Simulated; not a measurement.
**CsAu (Pm-3m): LDA against PBEsol**

```
Cs Au
1.0
     4.04650    0.00000    0.00000
     0.00000    4.04650    0.00000
     0.00000    0.00000    4.04650
Cs Au
1 1
Direct
  0.50000 0.50000 0.50000
  0.00000 0.00000 0.00000
```

This cell (33.13 Å³ an atom) was relaxed by PAW under LDA, and each functional gets its own cell relaxed so. Quantity: Kohn-Sham band edges (the gap between refined extrema, the direct gap on the fine mesh).

Runs: (1) LDA, all-electron LAPW, scalar-relativistic; k mesh 6×6×6, fixed occupations, basis error target 1 meV/atom. (2) PBEsol, all-electron LAPW, scalar-relativistic; k mesh 6×6×6, fixed occupations, basis error target 1 meV/atom.

Under LDA: gap = 0.69 eV, least direct gap = 1.11 eV, electron conductivity mass = 0.185 mₑ, ε∞ without local fields (PAW) = 8.54.

**Question.** Which way does PBEsol move the volume, and by how much?

**Answer.** a = 4.162 Å, 36.06 Å³ an atom: 8.8 % larger.

**Question.** What does PBEsol give for these quantities?

**Answer.** 

```csv
quantity,LDA,PBEsol,change
gap,0.69 eV,0.79 eV,+15 %
least direct gap,1.11 eV,1.33 eV,+20 %
electron conductivity mass,0.185 mₑ,0.214 mₑ,+16 %
ε∞ without local fields (PAW),8.54,7.55,-12 %
```

Known limits: no spin-orbit coupling on heavy atoms; semilocal gaps are low, and light masses and ε∞ follow the gap.

Time and hardware: 6 timed runs behind this (inputs of 2 atoms) took 11 to 79 s of wall time each (median 52 s), on one thread of Arm Neoverse V2. For example: LDA band structure (2 runs), 48 to 73 s each; PBEsol band structure (2 runs), 57 to 79 s each. The times give a sense of scale, and aren't a controlled comparison. The hosts were shared, and the program was a development build.
